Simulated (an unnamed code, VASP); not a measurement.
**HfH2: VASP beside the unnamed code**

```
CELL_PARAMETERS angstrom
-1.73900 1.73900 2.18050
1.73900 -1.73900 2.18050
1.73900 1.73900 -2.18050
ATOMIC_POSITIONS crystal
Hf 0.00000 0.00000 0.00000
H 0.75000 0.25000 0.50000
H 0.25000 0.75000 0.50000
```

Alike in both runs: task single point; functional PBE; k mesh 6 × 6 × 6; occupations gaussian, width 0.1 eV; no spin polarisation.

|  | VASP | unnamed code |
| --- | --- | --- |
| version | VASP 6.6.1 | unnamed code |
| potentials or method | VASP PAW PBE potentials, release 64 (Hf_pv, H) | scalar-relativistic, plane waves, PAW |
| plane-wave cutoff (eV) | 520 | 420 |
| valence electrons in the cell | 12 | 28 |

The unnamed code gave:

| Quantity | Value |
| --- | --- |
| gap on the k mesh at the Fermi level (eV) | none |
| pressure (GPa) | -0.4 |
| largest component of the traceless stress (GPa) | 1.24 |

What did VASP give for the same quantities?

gap on the k mesh at the Fermi level (eV): none; pressure (GPa): -1.2; largest component of the traceless stress (GPa): 1.18.

A gap of «none» marks a metal or a gap that the smearing closes. The two sets of potentials don't hold the same shells in valence.

Caveats: the k mesh is coarse (spacing up to 0.43 Å⁻¹), so the values aren't converged. The runs have no spin-orbit coupling, so splittings on Hf are missing.

Time and hardware:

|  | VASP | unnamed code |
| --- | --- | --- |
| wall time | not given | 3.3 s |
| run on | 1 core | 1 thread |
| processor | Intel Xeon Platinum 8488C (Sapphire Rapids) | not recorded |
| launch command | `mpirun -np 1 vasp_std > vasp.out` | `dft run input.yaml --threads 1 --pin off --max-ram 1331MiB --backend cpu --events-out ev --progress --plain --runs-dir out` |

Each run was timed once on a shared host, so it is rough. A time includes anything else that the run computed. The unnamed code was a development build. These times show the scale of the cost.
